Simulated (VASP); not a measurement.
# ZrBrN under changes of volume

One of the cells (20.452 Å³/atom); the others are scaled copies at fixed shape and fractional positions:

```
CELL_PARAMETERS angstrom
3.56583 0.00000 0.00000
0.00000 4.07266 0.00000
0.00000 0.00000 8.45002
ATOMIC_POSITIONS crystal
Zr 0.50000 0.00000 0.89646
Zr 0.00000 0.50000 0.10354
Br 0.50000 0.50000 0.34742
Br 0.00000 0.00000 0.65258
N 0.50000 0.50000 0.96694
N 0.00000 0.00000 0.03306
```

The cell is a database's computed one.

```yaml
Program: VASP 6.6.1
Functional: LDA
Potentials_or_basis: VASP PAW LDA potentials, release 64 (Zr_sv, Br, N)
Cutoff: 520 eV
k_mesh: 6 × 6 × 4
Occupations: gaussian, width 0.02 eV
Spin: no spin polarisation
```

```csv
volume (Å³/atom),energy over the lowest point (meV/atom),pressure (GPa),largest force (eV/Å)
19.634,13.41,5.3,0.489
20.043,?,?,?
20.452,0.00,0.0,0.004
20.861,2.77,-2.2,0.214
21.271,11.03,-4.3,0.416
```

Question: What does the run at 20.043 Å³/atom give?

Answer: Energy over the lowest point 3.33 meV/atom; pressure 2.5 GPa; largest force 0.238 eV/Å.

Worked out: A Birch-Murnaghan fit of order 2 (a polynomial in V^(-2/3)) to the other rows has its minimum at 20.46 Å³/atom with B0 = V·E''(V) = 119 GPa at fixed shape and positions, which overstates the stiffness. It gives 3.35 meV/atom at 20.043 Å³/atom, against the run's 3.33, and -dE/dV = 2.6 GPa, against 2.5.

Energies are extrapolated to zero smearing.

Time and hardware: 5 timed runs behind this (LDA equation of state; inputs of 6 atoms) needed 29 to 31 s of wall time each (median 29 s), on 2 MPI ranks of Intel Xeon 6975P-C (Granite Rapids). Launch command: `mpirun -np 2 vasp_std > vasp.out`. The hosts were shared with other jobs.
